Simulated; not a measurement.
YbB6:

```xyz
7
Lattice="4.1444 0.0000 0.0000 0.0000 4.1444 0.0000 0.0000 0.0000 4.1444" Properties=species:S:1:pos:R:3 pbc="T T T"
Yb    0.0000    0.0000    0.0000
B     2.0722    2.0722    3.2865
B     2.0722    2.0722    0.8579
B     2.0722    3.2865    2.0722
B     3.2865    2.0722    2.0722
B     2.0722    0.8579    2.0722
B     0.8579    2.0722    2.0722
```

| Item | Value |
| --- | --- |
| Program | unnamed code |
| Task | relaxation of cell and atoms |
| Functional | PBE |
| Potentials or basis | built-in PAW |
| Cutoff | 420 eV (not typed: the program's choice for these potentials) |
| k mesh | 5 × 5 × 5 |
| Occupations | fermi-dirac, width 0.05 eV |
| Spin | collinear spin, ferromagnetic start |
| Starting moments | [1.0, 0.0, 0.0, 0.0, 0.0, 0.0, 0.0] μB |

At the start: volume 10.17 Å³/atom.

Problem. Where does the relaxation end?

Solution. It ends after 7 steps and the volume is 10.01 Å³/atom (-1.5 %); space group Pm-3m (No. 221, to 0.05 Å); moment 0.00 μB per cell.

Step by step:
```
step  energy change (eV)  largest force (eV/Å)  volume (Å³)
   1              0.0000                1.6206        71.18
   2             -0.1042                0.8163        69.94
   3             -0.1344                0.0028        69.93
   4             -0.1343                0.0025        70.14
   5             -0.1327                0.0031        70.14
   6             -0.1327                0.0000        70.10
   7             -0.1326                0.0001        70.10
```

Final structure:
```xyz
7
Lattice="4.1233 0.0000 0.0000 0.0000 4.1233 0.0000 0.0000 0.0000 4.1233" Properties=species:S:1:pos:R:3 pbc="T T T"
Yb    0.0000    0.0000    0.0000
B     2.0617    2.0617    3.2965
B     2.0617    2.0617    0.8268
B     2.0617    3.2965    2.0617
B     3.2965    2.0617    2.0617
B     2.0617    0.8268    2.0617
B     0.8268    2.0617    2.0617
```

Caveat: the plane-wave basis is chosen anew once the cell has moved, so the energies of steps on either side of that aren't comparable; without U or exact exchange the f levels are misplaced, which can shift volumes; the starting moments weren't kept.

The PBE cell relaxation behind this (7 atoms in its input) took 6.9 s on 4 threads of Arm Neoverse V2, with a peak memory of 0.39 GiB. The command was `dft run input.yaml --threads 4 --pin off --max-ram 11264MiB --backend cpu --events-out ev --progress --plain --runs-dir out`. The host was shared, and the program was a development build.
